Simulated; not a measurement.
# What moves the field gradients of Sr2ScTaO6?

Cell of run 1: a computed structure from the Materials Project (it need not be an observed phase).

Space group P2_1/c (No. 14); a = 5.7348, b = 5.7619, c = 9.9447 Å, β = 125.20°.

```csv
site,Wyckoff,site symmetry,x,y,z
Sr,4e,1,0.7469,0.5243,0.7513
Sc,2a,-1,0.0000,0.0000,0.0000
Ta,2d,-1,0.5000,0.0000,0.5000
O9,4e,1,0.8019,0.9884,0.7432
O13,4e,1,0.7432,0.2870,0.9699
O17,4e,1,0.6814,0.7732,0.9685
```

One atom of each set is listed.

All runs are DFT with the program (plane waves and PAW, scalar-relativistic unless spin–orbit coupling is named, Γ-centred meshes, Fermi–Dirac smearing where given) in this cell.

Run 1: PBE, atoms as given; 420 eV, 5×4×3 k-points, smearing 0.02 eV.
Run 2: r2SCAN, atoms as given; 500 eV, 5×4×3 k-points, smearing 0.02 eV.
Run 3: PBE, atoms as given; 550 eV, 5×4×3 k-points, smearing 0.02 eV.

```json
{"run": "1", "Sr V_zz (η)": "-3.51 (0.76)", "Ta V_zz (η)": "1.92 (0.78)", "O9 V_zz (η)": "-0.55 (0.31)", "O13 V_zz (η)": "-0.70 (0.40)"}
{"run": "2", "Sr V_zz (η)": "?", "Ta V_zz (η)": "?", "O9 V_zz (η)": "?", "O13 V_zz (η)": "?"}
{"run": "3", "Sr V_zz (η)": "-3.53 (0.76)", "Ta V_zz (η)": "1.92 (0.78)", "O9 V_zz (η)": "-0.56 (0.33)", "O13 V_zz (η)": "-0.70 (0.40)"}
```

V_zz in 10²¹ V/m²; 4 of the 6 sets of like atoms are followed.

(1) Estimate the row of run 2.

Results:

(1) Sr: -3.69 (0.77); Ta: 1.87 (0.78); O9: -0.64 (0.54); O13: -0.78 (0.34). It lies nearest to run 3, from whose tensors on these sites it differs by 0.17 at most (largest principal value of the difference, on Sr). Taken one at a time, the functional (r2SCAN with its higher cutoff) moves the tensors on these sites by up to 0.17 (largest principal value of the change, on Sr), the cutoff by 0.01.

Without spin–orbit coupling the gradients at and beside Ta can be off by some per cent, at some sites by more. With these PAW files V_zz is typically within 2 to 3 % of all-electron values, but misses above 10 % occur on Ta.

Time and hardware: 3 timed runs behind this (inputs of 20 atoms) took 61 s to 2.1 min of wall time each, on one thread of Arm Neoverse V2. Launch command: `dft run input.yaml --threads 1 --pin off --max-ram 2560MiB --backend cpu --events-out ev --progress --plain --runs-dir out`. The hosts were shared with other jobs. The program was a development build.
